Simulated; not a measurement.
# YN (Fm-3m), stationary points along a deformation path

The calculation used DFT PBEsol, scalar-relativistic, plane waves, PAW. Cutoff 420 eV, Γ-centred 14×14×14 k-points, Gaussian smearing of 0.03 eV. No spin polarisation. Energies are free energies at this smearing, counted from the undisturbed cell; pressure is positive in compression.

Zero of the scan (as given, not relaxed at this level; it stands at -2.1 GPa):

```xyz
2
Lattice="0.0000 2.4385 2.4385 2.4385 0.0000 2.4385 2.4385 2.4385 0.0000" Properties=species:S:1:pos:R:3 pbc="T T T"
Y     0.0000    0.0000    0.0000
N     2.4385    2.4385    2.4385
```

At fixed volume and fractional coordinates, lengths along (0.577, 0.577, 0.577) are scaled against those across it; ρ is that ratio over its starting value. V = 14.500 Å³/atom. Δσ is the stress along the axis less the mean stress across it (compression positive).

```csv
ρ,ΔE (meV/atom),Δσ (GPa),space group
0.500,976.7,0.00,Pm-3m
0.600,829.6,22.87,R-3m
0.710,535.0,34.20,R-3m
0.850,164.0,29.52,R-3m
0.930,36.8,16.10,R-3m
1.000,0.0,0.00,Fm-3m
1.080,48.2,-21.42,R-3m
1.200,291.2,-55.66,R-3m
1.410,1079.2,-102.17,R-3m
1.700,2292.3,-99.62,R-3m
2.000,3223.0,-95.31,R-3m
```

How does the stress give the slope of the energy, and where is the energy stationary?

Along the path d ln(length) is 2/3 d ln ρ on the axis and −1/3 d ln ρ across it, so dE/d ln ρ = −(2/3) V Δσ: the energy falls with ρ where Δσ is positive. Δσ vanishes or changes sign at ρ = 0.500 (Pm-3m, an end of the scan), at 976.7 meV/atom; at ρ = 1.000 (Fm-3m), a minimum at 0.0 meV/atom. Pairs of stationary points between two samples would go unseen, and could change a minimum read from distant neighbours into a maximum. At ρ = 0.500, 1.000 the cell is cubic, where symmetry alone makes the stress isotropic and the slope zero.

Which shear constant sets the curvature at ρ = 1?

For a cubic crystal E/V = (2/3) C (ln ρ)² with C = C44, so Δσ = −2C ln ρ. The parabola of Δσ against ln ρ through ρ = 0.930, 1 and 1.080 gives C ≈ 125 GPa with the ions clamped, rough because the steps are large. It is the stress–strain coefficient at this cell's pressure of -2.1 GPa, not the zero-pressure constant.

The gap closes along the scan, which can put kinks into the curve.

Cost: 11 of the runs behind this (PBEsol single point; inputs of 2 atoms) took 2.1 to 7.3 s of wall time each (median 5.2 s), on one thread of Arm Neoverse V1. Launch command: `dft run input.yaml --threads 1 --pin off --max-ram 2560MiB --backend cpu --events-out ev --progress --plain --runs-dir out`. The hosts were shared with other jobs. The program was a development build.
